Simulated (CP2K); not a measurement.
The system is GaAs.

```
As Ga
1.0
     2.67506    0.00000    0.00000
     0.00000    5.26948    0.00000
     0.00000    0.00000    2.82210
As Ga
1 1
Direct
  0.00000 0.00000 0.00061
  0.00000 0.50000 0.64939
```

Measurements of this composition are mostly on another form, of space group No. 216.

Base run:

```yaml
Program: CP2K 2026.2
Functional: LDA
Potentials_or_basis: POTENTIAL_UZH As GTH-PBE-q5, Ga GTH-PBE-q13; TZVP-MOLOPT-PBE-GTH basis
Density_cutoff: 9184 eV
k_mesh: 10 × 5 × 9
Occupations: fermi-dirac, width 0.05 eV
Spin: no spin polarisation
```

Its results: band gap on the k mesh none (metal or under the smearing width); pressure -3.1 GPa.

Problem. After a change of settings the same cell gave: band gap on the k mesh none (metal or under the smearing width); pressure 6.2 GPa. Which change was it?
A. functional from LDA to OLYP
B. functional from LDA to BEEF-vdW
C. functional from LDA to BLYP
D. functional from LDA to PBEsol

Solution. C.

BLYP binds less tightly than LDA, so the same cell stands under more pressure.

Caveats: the potentials were made for another functional, which shifts forces and pressure; the basis of atomic orbitals isn't converged, which shifts pressures, moduli and gaps.

Time and hardware: 7 timed runs behind this (inputs of 2 atoms) needed 29 to 71 s of wall time each (median 30 s), on one thread of Arm Neoverse V2. Of these: LDA band structure, 29 s; PBEsol band structure, 30 s; BLYP band structure, 30 s; OLYP band structure, 41 s. The times give a sense of scale, and aren't a controlled comparison. The hosts were shared with other jobs.
